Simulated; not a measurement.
Si on a Ga site in GaN

All numbers below come from DFT PBE, scalar-relativistic, plane waves, PAW. Run with 420 eV cutoff, 2×2×2 k-mesh, shifted by half a step, Gaussian smearing of 0.01 eV, collinear spin in charge 0 alone.

Host crystal, relaxed:

```
Ga N
1.0
     3.21837    0.00000    0.00000
    -1.60919    2.78719    0.00000
     0.00000    0.00000    5.24317
Ga N
2 2
Direct
  0.66667 0.33333 0.49913
  0.33333 0.66667 0.99913
  0.66667 0.33333 0.87587
  0.33333 0.66667 0.37587
```

Supercell of 36 atoms, rows in host cell vectors: 1 2 -1; 1 -1 -1; -2 -1 -1. Atoms relax at the host's cell from a start displaced at random by 0.06 Å near the defect, so other minima may exist. The cell is small, so energies carry finite-size errors of tenths of an eV. The host's Kohn–Sham gap is 1.71 eV.

Defect: Si on a Ga site, charge +1.

Command:

```bash
dft run input.yaml --threads 4 --pin off --max-ram 8192MiB --backend cpu --events-out ev --progress --plain --runs-dir out
```

The input:

```yaml
crystal:
  lattice:
    - [0.0, 5.5743817476, -5.2431683713]
    - [4.8275562038, -2.7871908738, -5.2431683713]
    - [-4.8275562038, -2.7871908738, -5.2431683713]
  atoms:
    - { symbol: Si, position: [0.9402401087, 0.2805692871, 0.2755399427] }
    - { symbol: Ga, position: [0.2780778148, 0.9460798236, 0.2751438446] }
    - { symbol: Ga, position: [0.94173, 0.6124428899, 0.9451322841] }
    - { symbol: Ga, position: [0.6117161584, 0.6124433799, 0.2751438815] }
    - { symbol: Ga, position: [0.2780806234, 0.2760907661, 0.945130911] }
    - { symbol: Ga, position: [0.9417275084, 0.9460821795, 0.611491324] }
    - { symbol: Ga, position: [0.6108263093, 0.945188577, 0.9442412685] }
    - { symbol: Ga, position: [0.2777294738, 0.6120969468, 0.6111462571] }
    - { symbol: Ga, position: [0.6117133662, 0.2760901951, 0.6114967398] }
    - { symbol: Ga, position: [0.8906819644, 0.8908536536, 0.2240981707] }
    - { symbol: Ga, position: [0.2207916146, 0.5551555244, 0.224437646] }
    - { symbol: Ga, position: [0.8906827623, 0.225047115, 0.8899035122] }
    - { symbol: Ga, position: [0.556485963, 0.2250465952, 0.2240992047] }
    - { symbol: Ga, position: [0.2224309541, 0.8889665427, 0.8880187508] }
    - { symbol: Ga, position: [0.8910201219, 0.5551554635, 0.5542074049] }
    - { symbol: Ga, position: [0.5546040349, 0.556795503, 0.8880190843] }
    - { symbol: Ga, position: [0.2207917666, 0.2253849999, 0.554207968] }
    - { symbol: Ga, position: [0.5546029048, 0.8889656479, 0.5558459814] }
    - { symbol: "N", position: [0.8279673016, 0.1696182691, 0.1579642182] }
    - { symbol: "N", position: [0.1523149148, 0.8184395782, 0.1516540435] }
    - { symbol: "N", position: [0.8182387338, 0.4866790643, 0.8174924546] }
    - { symbol: "N", position: [0.4840763445, 0.4866795462, 0.1516535183] }
    - { symbol: "N", position: [0.152315016, 0.1526027738, 0.8174915512] }
    - { symbol: "N", position: [0.8182379433, 0.8184395976, 0.4857306735] }
    - { symbol: "N", position: [0.4856908788, 0.8200550598, 0.8191063694] }
    - { symbol: "N", position: [0.1528114723, 0.4871758238, 0.4862284861] }
    - { symbol: "N", position: [0.4840745063, 0.1526016769, 0.4857316713] }
    - { symbol: "N", position: [0.0868102891, 0.1105564481, 0.4209613432] }
    - { symbol: "N", position: [0.4296678, 0.7640302049, 0.4295852] }
    - { symbol: "N", position: [0.0840984679, 0.4188529778, 0.1128770694] }
    - { symbol: "N", position: [0.7766708074, 0.4191285507, 0.4164214562] }
    - { symbol: "N", position: [0.43283005, 0.0985967403, 0.0976516595] }
    - { symbol: "N", position: [0.0961693214, 0.764033144, 0.763082233] }
    - { symbol: "N", position: [0.7642351851, 0.7671921725, 0.0976513116] }
    - { symbol: "N", position: [0.4296677807, 0.4305355652, 0.763082814] }
    - { symbol: "N", position: [0.764235461, 0.0985977184, 0.766245651] }
  host:
    lattice:
      - [3.2183708025, 0.0, 0.0]
      - [-1.6091854013, 2.7871908738, 0.0]
      - [0.0, 0.0, 5.2431683713]
    atoms:
      - { symbol: Ga, position: [0.6666666667, 0.3333333333, 0.4991348582] }
      - { symbol: Ga, position: [0.3333333333, 0.6666666667, 0.9991348582] }
      - { symbol: "N", position: [0.6666666667, 0.3333333333, 0.8758651418] }
      - { symbol: "N", position: [0.3333333333, 0.6666666667, 0.3758651418] }
total_charge: 1
basis:
  ecutwfc: 420
  xc_grid: 2
kpoints:
  mp_grid: { grid: [2, 2, 2], shift: [0.5, 0.5, 0.5] }
hamiltonian:
  xc: pbe
scf:
  occupations: { method: gaussian, width: 0.01 }
output:
  forces: true
  stress: false
  eigenvalues: true
  charged_corrections:
    defect_position: [0.94473283, 0.27806616, 0.27806616]
    epsilon: [[10.4928, 0.0, 0.0], [0.0, 10.4928, 0.0], [0.0, 0.0, 11.6882]]
  write_density: true
  write_potential: true
  elf: true
  volumetric_format: npy
relax:
  adjacent_minimum: "off"
  f_tol: 0.025
  max_steps: 45
```

From the output:

```
Warning: RAYON_NUM_THREADS=4 ignored (pool sized by the plan → 4); use --threads N
Crystal: 36 atoms, lattice volume = 423.291 Å³
Basis set: ecut = 420 eV, 8267 PW (Γ), exchange–correlation on 108×108×108 points (8 copies of the dense FFT grid, shifted against one another)
Bands: 193, of which v1, the nominal top of the filled ones, is band 157 counted from 1 (156 counted from 0)
Symmetry: 1 space group operations
Space group: P1 (ITA 1), of the structure as read, at distance tolerance 7.5e-5 Å
k-points: 4 of 8 (time reversal used)
relax step   1: F+E_penalty+E_count = -71887.15986807 eV  Δ(F+E_penalty+E_count) = +0.000e0 eV  max|allowed force component| = 7.041e-1 eV/Å  Δτ_max = 0.0000 Å
relax step   2: F+E_penalty+E_count = -71887.20043417 eV  Δ(F+E_penalty+E_count) = -4.057e-2 eV  max|allowed force component| = 4.901e-1 eV/Å  Δτ_max = 0.0349 Å
relax step   3: F+E_penalty+E_count = -71887.22212978 eV  Δ(F+E_penalty+E_count) = -2.170e-2 eV  max|allowed force component| = 2.208e-2 eV/Å  Δτ_max = 0.0248 Å
relax step   4: F+E_penalty+E_count = -71887.22213261 eV  Δ(F+E_penalty+E_count) = -2.828e-6 eV  max|allowed force component| = 2.212e-2 eV/Å  Δτ_max = 0.0000 Å
SCF converged after 4 iterations
Free energy (F): -71887.222133 eV
E sigma→0 (E₀):  -71887.222133 eV
Fermi energy:    10.469489 eV
```

The relaxation gained 0.06 eV in 4 steps. The run took 2.2 min on 4 threads of AMD EPYC (Zen 3), on a shared host, peak memory 1.8 GiB.